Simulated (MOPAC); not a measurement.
# PM7 on Zn2SeS: a test of settings

Which settings matter? One reference run, then one change at a time; some changes are unwise on purpose.

Method: PM7, atoms fixed, no spin polarisation, in MOPAC 23.2.5.

**1. The structure to begin with**

It takes space group P-4m2 (No. 115, tetragonal). The conventional cell has a = 3.909 Å, b = 3.909 Å, c = 5.523 Å, α = 90.00°, β = 90.00°, γ = 90.00°. Zn (site symmetry 2mm) has 2 S at 2.35 Å and 2 Se at 2.43 Å as nearest neighbours. Se (site symmetry -4m2) has 4 Zn at 2.43 Å as nearest neighbours. S (site symmetry -4m2) is surrounded by 4 Zn at 2.35 Å.

Coordinates:

```cif
data_structure
_symmetry_space_group_name_H-M 'P-4m2'
_symmetry_Int_Tables_number 115
_cell_length_a 3.9091
_cell_length_b 3.9091
_cell_length_c 5.5226
_cell_angle_alpha 90.000
_cell_angle_beta 90.000
_cell_angle_gamma 90.000
_cell_volume 84.39
loop_
_atom_site_label
_atom_site_type_symbol
_atom_site_symmetry_multiplicity
_atom_site_Wyckoff_symbol
_atom_site_fract_x
_atom_site_fract_y
_atom_site_fract_z
_atom_site_occupancy
Zn1 Zn 2 g 0.50000 0.00000 0.76291 1
Se1 Se 1 d 0.00000 0.00000 0.50000 1
S1 S 1 b 0.50000 0.50000 0.00000 1
```

The structure type (database structure) is imposed and need not be the compound's stable one.

**2. The reference run**

The gap of PM6 and PM7 is a difference of Hartree-Fock-like orbital energies, with no screening; it often comes out too large, and it hangs on the parameters.

Contents of run.mop:

```
PM7 1SCF GRADIENTS AUX(PRECISION=6) THREADS=1
crystal as a cluster of 3x3x2 conventional cells

Zn 1.954540 1 0.000000 1 4.213290 1
Zn 0.000000 1 1.954540 1 1.309358 1
Se 0.000000 1 0.000000 1 2.761324 1
S 1.954540 1 1.954540 1 0.000000 1
Zn 1.954540 1 0.000000 1 9.735938 1
Zn 0.000000 1 1.954540 1 6.832006 1
Se 0.000000 1 0.000000 1 8.283972 1
S 1.954540 1 1.954540 1 5.522648 1
Zn 1.954540 1 3.909079 1 4.213290 1
Zn 0.000000 1 5.863619 1 1.309358 1
Se 0.000000 1 3.909079 1 2.761324 1
S 1.954540 1 5.863619 1 0.000000 1
Zn 1.954540 1 3.909079 1 9.735938 1
Zn 0.000000 1 5.863619 1 6.832006 1
Se 0.000000 1 3.909079 1 8.283972 1
S 1.954540 1 5.863619 1 5.522648 1
Zn 1.954540 1 7.818158 1 4.213290 1
Zn 0.000000 1 9.772698 1 1.309358 1
Se 0.000000 1 7.818158 1 2.761324 1
S 1.954540 1 9.772698 1 0.000000 1
Zn 1.954540 1 7.818158 1 9.735938 1
Zn 0.000000 1 9.772698 1 6.832006 1
Se 0.000000 1 7.818158 1 8.283972 1
S 1.954540 1 9.772698 1 5.522648 1
Zn 5.863619 1 0.000000 1 4.213290 1
Zn 3.909079 1 1.954540 1 1.309358 1
Se 3.909079 1 0.000000 1 2.761324 1
S 5.863619 1 1.954540 1 0.000000 1
Zn 5.863619 1 0.000000 1 9.735938 1
Zn 3.909079 1 1.954540 1 6.832006 1
Se 3.909079 1 0.000000 1 8.283972 1
S 5.863619 1 1.954540 1 5.522648 1
Zn 5.863619 1 3.909079 1 4.213290 1
Zn 3.909079 1 5.863619 1 1.309358 1
Se 3.909079 1 3.909079 1 2.761324 1
S 5.863619 1 5.863619 1 0.000000 1
Zn 5.863619 1 3.909079 1 9.735938 1
Zn 3.909079 1 5.863619 1 6.832006 1
Se 3.909079 1 3.909079 1 8.283972 1
S 5.863619 1 5.863619 1 5.522648 1
Zn 5.863619 1 7.818158 1 4.213290 1
Zn 3.909079 1 9.772698 1 1.309358 1
Se 3.909079 1 7.818158 1 2.761324 1
S 5.863619 1 9.772698 1 0.000000 1
Zn 5.863619 1 7.818158 1 9.735938 1
Zn 3.909079 1 9.772698 1 6.832006 1
Se 3.909079 1 7.818158 1 8.283972 1
S 5.863619 1 9.772698 1 5.522648 1
Zn 9.772698 1 0.000000 1 4.213290 1
Zn 7.818158 1 1.954540 1 1.309358 1
Se 7.818158 1 0.000000 1 2.761324 1
S 9.772698 1 1.954540 1 0.000000 1
Zn 9.772698 1 0.000000 1 9.735938 1
Zn 7.818158 1 1.954540 1 6.832006 1
Se 7.818158 1 0.000000 1 8.283972 1
S 9.772698 1 1.954540 1 5.522648 1
Zn 9.772698 1 3.909079 1 4.213290 1
Zn 7.818158 1 5.863619 1 1.309358 1
Se 7.818158 1 3.909079 1 2.761324 1
S 9.772698 1 5.863619 1 0.000000 1
Zn 9.772698 1 3.909079 1 9.735938 1
Zn 7.818158 1 5.863619 1 6.832006 1
Se 7.818158 1 3.909079 1 8.283972 1
S 9.772698 1 5.863619 1 5.522648 1
Zn 9.772698 1 7.818158 1 4.213290 1
Zn 7.818158 1 9.772698 1 1.309358 1
Se 7.818158 1 7.818158 1 2.761324 1
S 9.772698 1 9.772698 1 0.000000 1
Zn 9.772698 1 7.818158 1 9.735938 1
Zn 7.818158 1 9.772698 1 6.832006 1
Se 7.818158 1 7.818158 1 8.283972 1
S 9.772698 1 9.772698 1 5.522648 1
Tv 11.727238 1 0.000000 1 0.000000 1
Tv 0.000000 1 11.727238 1 0.000000 1
Tv 0.000000 1 0.000000 1 11.045296 1
```

Run with:

```bash
$ mopac run.mop
```

Output (excerpt; [...] marks lines left out):

```text
[...]
           Empirical Formula: Zn36 Se18 S18  =    72 atoms
[...]
     SCF FIELD WAS ACHIEVED
[...]
                                                       MOPAC v23.2.5 Linux
          FINAL HEAT OF FORMATION =      -1528.02425 KCAL/MOL =   -6393.25347 KJ/MOL
          H.o.F. per unit cell    =        -84.89024 KCAL, for 18 unit cells, unit cell = Zn2 Se1 S1
          GRADIENT NORM           =        193.72200          =       22.83036 PER ATOM
          IONIZATION POTENTIAL    =          7.137877 EV
          HOMO LUMO ENERGIES (EV) =         -7.138 -4.800
          NO. OF FILLED LEVELS    =        144
          MOLECULAR WEIGHT        =       4352.0400         POINT GROUP:  C1
          VOLUME OF UNIT CELL     =       1519.039 CUBIC ANGSTROMS
          DENSITY                 =          4.757 GRAMS/CC
                              A   =         11.727 ANGSTROMS
                              B   =         11.727 ANGSTROMS
                              C   =         11.045 ANGSTROMS
[...]
                             CARTESIAN COORDINATES
   1   Zn        1.954540000     0.000000000     4.213290000
   2   Zn        0.000000000     1.954540000     1.309358000
   3   Se        0.000000000     0.000000000     2.761324000
   4    S        1.954540000     1.954540000     0.000000000
   5   Zn        1.954540000     0.000000000     9.735938000
   6   Zn        0.000000000     1.954540000     6.832006000
   7   Se        0.000000000     0.000000000     8.283972000
   8    S        1.954540000     1.954540000     5.522648000
   9   Zn        1.954540000     3.909079000     4.213290000
  10   Zn        0.000000000     5.863619000     1.309358000
  11   Se        0.000000000     3.909079000     2.761324000
  12    S        1.954540000     5.863619000     0.000000000
  13   Zn        1.954540000     3.909079000     9.735938000
[...]
              NET ATOMIC CHARGES AND DIPOLE CONTRIBUTIONS
  ATOM NO.   TYPE          CHARGE      No. of ELECS.   s-Pop       p-Pop       d-Pop
    1         Zn           0.789443        1.2106     0.93469     0.27587
    2         Zn           0.789674        1.2103     0.93440     0.27593
    3         Se          -0.598677        6.5987     1.90681     4.69187
    4          S          -0.963430        6.9634     1.87713     5.05577     0.03053
    5         Zn           0.789400        1.2106     0.93473     0.27587
    6         Zn           0.789666        1.2103     0.93440     0.27593
    7         Se          -0.598341        6.5983     1.90682     4.69152
    8          S          -0.963437        6.9634     1.87713     5.05578     0.03053
    9         Zn           0.789448        1.2106     0.93468     0.27587
   10         Zn           0.789680        1.2103     0.93439     0.27593
   11         Se          -0.598749        6.5987     1.90681     4.69194
   12          S          -0.963432        6.9634     1.87713     5.05578     0.03053
[...]
 * JOB ENDED NORMALLY *
[...]
```

It took 11 s on 1 thread of Arm Neoverse V2, shared host; peak memory 0.039 GiB.

Gap 2.34 eV. The 72 atoms of the cluster fold only a few k-points onto the zone centre, so gap and energy may not be converged in the cluster's size.

**3. Change: CUTOFP = 40**

Changes to run.mop since step 2:

```diff
@@ -1,2 +1,2 @@
-PM7 1SCF GRADIENTS AUX(PRECISION=6) THREADS=1
+PM7 1SCF CUTOFP=40 GRADIENTS AUX(PRECISION=6) THREADS=1
 crystal as a cluster of 3x3x2 conventional cells
```

Run with:

```bash
$ mopac run.mop
```

Output (excerpt; [...] marks lines left out):

```text
[...]
           Empirical Formula: Zn36 Se18 S18  =    72 atoms
[...]
     SCF FIELD WAS ACHIEVED
[...]
                                                       MOPAC v23.2.5 Linux
          FINAL HEAT OF FORMATION =      -1531.46151 KCAL/MOL =   -6407.63497 KJ/MOL
          H.o.F. per unit cell    =        -85.08120 KCAL, for 18 unit cells, unit cell = Zn2 Se1 S1
          GRADIENT NORM           =        187.64236          =       22.11387 PER ATOM
          IONIZATION POTENTIAL    =          7.146814 EV
          HOMO LUMO ENERGIES (EV) =         -7.147 -4.809
          NO. OF FILLED LEVELS    =        144
          MOLECULAR WEIGHT        =       4352.0400         POINT GROUP:  C1
          VOLUME OF UNIT CELL     =       1519.039 CUBIC ANGSTROMS
          DENSITY                 =          4.757 GRAMS/CC
                              A   =         11.727 ANGSTROMS
                              B   =         11.727 ANGSTROMS
                              C   =         11.045 ANGSTROMS
[...]
              NET ATOMIC CHARGES AND DIPOLE CONTRIBUTIONS
  ATOM NO.   TYPE          CHARGE      No. of ELECS.   s-Pop       p-Pop       d-Pop
    1         Zn           0.790378        1.2096     0.93416     0.27546
    2         Zn           0.790596        1.2094     0.93388     0.27552
    3         Se          -0.600467        6.6005     1.90686     4.69361
    4          S          -0.963504        6.9635     1.87709     5.05588     0.03053
    5         Zn           0.790334        1.2097     0.93421     0.27546
    6         Zn           0.790588        1.2094     0.93388     0.27553
    7         Se          -0.600113        6.6001     1.90687     4.69325
    8          S          -0.963512        6.9635     1.87709     5.05589     0.03053
    9         Zn           0.790382        1.2096     0.93416     0.27546
   10         Zn           0.790602        1.2094     0.93387     0.27553
   11         Se          -0.600540        6.6005     1.90685     4.69369
   12          S          -0.963507        6.9635     1.87709     5.05589     0.03053
[...]
 * JOB ENDED NORMALLY *
[...]
```

It took 12 s on 1 thread of Arm Neoverse V2, shared host; peak memory 0.044 GiB.

Against the reference run the gap moves by 0.00 eV and the energy by -2.1 meV/atom.

**4. Change: method = AM1**

Changes to run.mop since step 3:

```diff
@@ -1,2 +1,2 @@
-PM7 1SCF CUTOFP=40 GRADIENTS AUX(PRECISION=6) THREADS=1
+AM1 1SCF GRADIENTS AUX(PRECISION=6) THREADS=1
 crystal as a cluster of 3x3x2 conventional cells
```

Run with:

```bash
$ mopac run.mop
```

Output (excerpt; [...] marks lines left out):

```text
[...]
           Empirical Formula: Zn36 Se18 S18  =    72 atoms
[...]
     SCF FIELD WAS ACHIEVED
[...]
                                                       MOPAC v23.2.5 Linux
          FINAL HEAT OF FORMATION =       -886.50054 KCAL/MOL =   -3709.11825 KJ/MOL
          H.o.F. per unit cell    =        -49.25003 KCAL, for 18 unit cells, unit cell = Zn2 Se1 S1
          GRADIENT NORM           =        205.48282          =       24.21638 PER ATOM
          IONIZATION POTENTIAL    =         11.227145 EV
          HOMO LUMO ENERGIES (EV) =        -11.227 -4.531
          NO. OF FILLED LEVELS    =        144
          MOLECULAR WEIGHT        =       4352.0400         POINT GROUP:  C1
          VOLUME OF UNIT CELL     =       1519.039 CUBIC ANGSTROMS
          DENSITY                 =          4.757 GRAMS/CC
                              A   =         11.727 ANGSTROMS
                              B   =         11.727 ANGSTROMS
                              C   =         11.045 ANGSTROMS
[...]
              NET ATOMIC CHARGES AND DIPOLE CONTRIBUTIONS
  ATOM NO.   TYPE          CHARGE      No. of ELECS.   s-Pop       p-Pop
    1         Zn           0.702176        1.2978     0.45695     0.84087
    2         Zn           0.702172        1.2978     0.45696     0.84087
    3         Se          -0.912705        6.9127     1.89301     5.01969
    4          S          -0.491582        6.4916     1.73576     4.75582
    5         Zn           0.702189        1.2978     0.45698     0.84083
    6         Zn           0.702203        1.2978     0.45697     0.84083
    7         Se          -0.912870        6.9129     1.89299     5.01988
    8          S          -0.491632        6.4916     1.73575     4.75588
    9         Zn           0.701988        1.2980     0.45704     0.84097
   10         Zn           0.702101        1.2979     0.45700     0.84090
   11         Se          -0.912439        6.9124     1.89303     5.01941
   12          S          -0.491336        6.4913     1.73579     4.75554
[...]
 * JOB ENDED NORMALLY *
[...]
```

It took 2.5 s on 1 thread of Arm Neoverse V2, shared host; peak memory 0.025 GiB.

Totals of another method or basis aren't compared here.

**5. Change: CUTOFP = 10**

Changes to run.mop since step 4:

```diff
@@ -1,2 +1,2 @@
-AM1 1SCF GRADIENTS AUX(PRECISION=6) THREADS=1
+PM7 1SCF CUTOFP=10 GRADIENTS AUX(PRECISION=6) THREADS=1
 crystal as a cluster of 3x3x2 conventional cells
```

Run with:

```bash
$ mopac run.mop
```

Output (excerpt; [...] marks lines left out):

```text
[...]
           Empirical Formula: Zn36 Se18 S18  =    72 atoms
[...]
     SCF FIELD WAS ACHIEVED
[...]
                                                       MOPAC v23.2.5 Linux
          FINAL HEAT OF FORMATION =      -1518.69767 KCAL/MOL =   -6354.23105 KJ/MOL
          H.o.F. per unit cell    =        -84.37209 KCAL, for 18 unit cells, unit cell = Zn2 Se1 S1
          GRADIENT NORM           =        262.40186          =       30.92436 PER ATOM
          IONIZATION POTENTIAL    =          7.125083 EV
          HOMO LUMO ENERGIES (EV) =         -7.125 -4.768
          NO. OF FILLED LEVELS    =        144
          MOLECULAR WEIGHT        =       4352.0400         POINT GROUP:  C1
          VOLUME OF UNIT CELL     =       1519.039 CUBIC ANGSTROMS
          DENSITY                 =          4.757 GRAMS/CC
                              A   =         11.727 ANGSTROMS
                              B   =         11.727 ANGSTROMS
                              C   =         11.045 ANGSTROMS
[...]
              NET ATOMIC CHARGES AND DIPOLE CONTRIBUTIONS
  ATOM NO.   TYPE          CHARGE      No. of ELECS.   s-Pop       p-Pop       d-Pop
    1         Zn           0.787507        1.2125     0.93538     0.27711
    2         Zn           0.787490        1.2125     0.93541     0.27710
    3         Se          -0.613248        6.6132     1.90598     4.70726
    4          S          -0.961696        6.9617     1.87696     5.05408     0.03065
    5         Zn           0.787466        1.2125     0.93543     0.27710
    6         Zn           0.787483        1.2125     0.93541     0.27711
    7         Se          -0.613126        6.6131     1.90599     4.70714
    8          S          -0.961710        6.9617     1.87696     5.05410     0.03066
    9         Zn           0.787514        1.2125     0.93537     0.27711
   10         Zn           0.787491        1.2125     0.93541     0.27710
   11         Se          -0.613307        6.6133     1.90598     4.70733
   12          S          -0.961722        6.9617     1.87696     5.05411     0.03065
[...]
 * JOB ENDED NORMALLY *
[...]
```

It took 8.4 s on 1 thread of Arm Neoverse V2, shared host; peak memory 0.035 GiB.

Against the reference run the gap moves by +0.02 eV and the energy by +5.6 meV/atom.

**6. Change: method = PM3**

Changes to run.mop since step 5:

```diff
@@ -1,2 +1,2 @@
-PM7 1SCF CUTOFP=10 GRADIENTS AUX(PRECISION=6) THREADS=1
+PM3 1SCF GRADIENTS AUX(PRECISION=6) THREADS=1
 crystal as a cluster of 3x3x2 conventional cells
```

Run with:

```bash
$ mopac run.mop
```

Output (excerpt; [...] marks lines left out):

```text
[...]
           Empirical Formula: Zn36 Se18 S18  =    72 atoms
[...]
     SCF FIELD WAS ACHIEVED
[...]
                                                       MOPAC v23.2.5 Linux
          FINAL HEAT OF FORMATION =      -3406.20923 KCAL/MOL =  -14251.57942 KJ/MOL
          H.o.F. per unit cell    =       -189.23385 KCAL, for 18 unit cells, unit cell = Zn2 Se1 S1
          GRADIENT NORM           =        193.60960          =       22.81711 PER ATOM
          IONIZATION POTENTIAL    =          9.249321 EV
          HOMO LUMO ENERGIES (EV) =         -9.249 -3.045
          NO. OF FILLED LEVELS    =        144
          MOLECULAR WEIGHT        =       4352.0400         POINT GROUP:  C1
          VOLUME OF UNIT CELL     =       1519.039 CUBIC ANGSTROMS
          DENSITY                 =          4.757 GRAMS/CC
                              A   =         11.727 ANGSTROMS
                              B   =         11.727 ANGSTROMS
                              C   =         11.045 ANGSTROMS
[...]
              NET ATOMIC CHARGES AND DIPOLE CONTRIBUTIONS
  ATOM NO.   TYPE          CHARGE      No. of ELECS.   s-Pop       p-Pop
    1         Zn          -0.021283        2.0213     0.59633     1.42495
    2         Zn          -0.021240        2.0212     0.59634     1.42490
    3         Se          -0.111648        6.1116     1.56694     4.54471
    4          S           0.153790        5.8462     1.66977     4.17644
    5         Zn          -0.021257        2.0213     0.59636     1.42490
    6         Zn          -0.021272        2.0213     0.59635     1.42492
    7         Se          -0.111678        6.1117     1.56692     4.54476
    8          S           0.153816        5.8462     1.66978     4.17640
    9         Zn          -0.021529        2.0215     0.59653     1.42500
   10         Zn          -0.021392        2.0214     0.59637     1.42502
   11         Se          -0.110918        6.1109     1.56711     4.54381
   12          S           0.154251        5.8457     1.66976     4.17599
[...]
 * JOB ENDED NORMALLY *
[...]
```

It took 2.8 s on 1 thread of Arm Neoverse V2, shared host; peak memory 0.025 GiB.

Totals of another method or basis aren't compared here.

**7. Change: CHARGE = 2**

Changes to run.mop since step 6:

```diff
@@ -1,2 +1,2 @@
-PM3 1SCF GRADIENTS AUX(PRECISION=6) THREADS=1
+PM7 1SCF CHARGE=2 GRADIENTS AUX(PRECISION=6) THREADS=1
 crystal as a cluster of 3x3x2 conventional cells
```

Run with:

```bash
$ mopac run.mop
```

Output:

```text
[... start of the log left out ...]
                              PM7 CALCULATION RESULTS

 *******************************************************************************
 *  PM7        - The PM7 Hamiltonian to be used
 *
 *
 *
 *                 CHARGE ON SYSTEM = +2
 *
 *
 *

          INFINITE SYSTEMS MUST HAVE A ZERO CHARGE ON THE UNIT CELL

          Unit cell has a charge. Correct fault and re-submit
 *
 *  Errors detected in keywords.  Job stopped here to avoid wasting time.
 *
 *******************************************************************************

 ******************************************************************************
 *                                                                            *
 *     Error and normal termination messages reported in this calculation     *
 *                                                                            *
 * Unit cell has a charge. Correct fault and re-submit                        *
 * JOB ENDED NORMALLY                                                         *
 *                                                                            *
 ******************************************************************************

 TOTAL JOB TIME:             0.00 SECONDS

 == MOPAC DONE ==
```

Wall time 0.03 s (1 thread of Arm Neoverse V2, shared host); peak memory 0.013 GiB.

The program refused the job: «Unit cell has a charge. Correct fault and re-submit».

**8. Change: cluster = 1x1x1**

Contents of run.mop:

```
PM7 1SCF GRADIENTS AUX(PRECISION=6) THREADS=1
crystal as a cluster of 1x1x1 conventional cells

Zn 1.954540 1 0.000000 1 4.213290 1
Zn 0.000000 1 1.954540 1 1.309358 1
Se 0.000000 1 0.000000 1 2.761324 1
S 1.954540 1 1.954540 1 0.000000 1
Tv 3.909079 1 0.000000 1 0.000000 1
Tv 0.000000 1 3.909079 1 0.000000 1
Tv 0.000000 1 0.000000 1 5.522648 1
```

Run with:

```bash
$ mopac run.mop
```

Output:

```text
[... start of the log left out ...]
     2        Zn          0.0000      1.9545      1.3094
     3        Se          0.0000      0.0000      2.7613
     4         S          1.9545      1.9545      0.0000

 General Reference for PM7:
 "Optimization of Parameters for Semiempirical Methods VI: More Modifications to the
 NDDO Approximations and Re-optimization of Parameters", J. J. P. Stewart, J. Mol. Mod., 1:32, 19 (2013)

           Empirical Formula: Zn2 Se S  =     4 atoms

          Translation vector length 1:    3.909 Angstroms
          Translation vector length 2:    3.909 Angstroms
          Translation vector length 3:    5.523 Angstroms

          Distance between faces 2 and 3 is unreasonably small: 3.909 Angstroms, min: 4.000
          Distance between faces 1 and 3 is unreasonably small: 3.909 Angstroms, min: 4.000

          One or more translation vectors are unreasonably small
          To over-ride this safety check, add keyword 'GEO-OK'

 ******************************************************************************
 *                                                                            *
 *     Error and normal termination messages reported in this calculation     *
 *                                                                            *
 * One or more translation vectors are unreasonably small                     *
 * JOB ENDED NORMALLY                                                         *
 *                                                                            *
 ******************************************************************************

 TOTAL JOB TIME:             0.00 SECONDS

 == MOPAC DONE ==
```

Wall time 0.04 s (1 thread of Arm Neoverse V2, shared host); peak memory 0.014 GiB.

The program refused the job.

**9. What moved**

| change | ends | gap (eV) | energy (meV/atom) | pressure (GPa) | time |
| --- | --- | --- | --- | --- | --- |
| none | converged | 2.34 | 0 | – | 11 s |
| CUTOFP = 40 | converged | 0.00 | -2.1 | – | 12 s |
| method = AM1 | converged | +4.36 | – | – | 2.5 s |
| CUTOFP = 10 | converged | +0.02 | +5.6 | – | 8.4 s |
| method = PM3 | converged | +3.87 | – | – | 2.8 s |
| CHARGE = 2 | refused | – | – | – | 0.03 s |
| cluster = 1x1x1 | refused | – | – | – | 0.04 s |

The first row holds values, the others changes from it. Keys are the program's: temperature in eV (tblite) or K (CP2K), cutoffs in Ry, CUTOFP in Å. Among the numerical settings, CUTOFP = 10 moves the energy most (+5.6 meV/atom). 2 of the 6 changes gave no result. The changed runs test settings; they are no properties of the crystal.
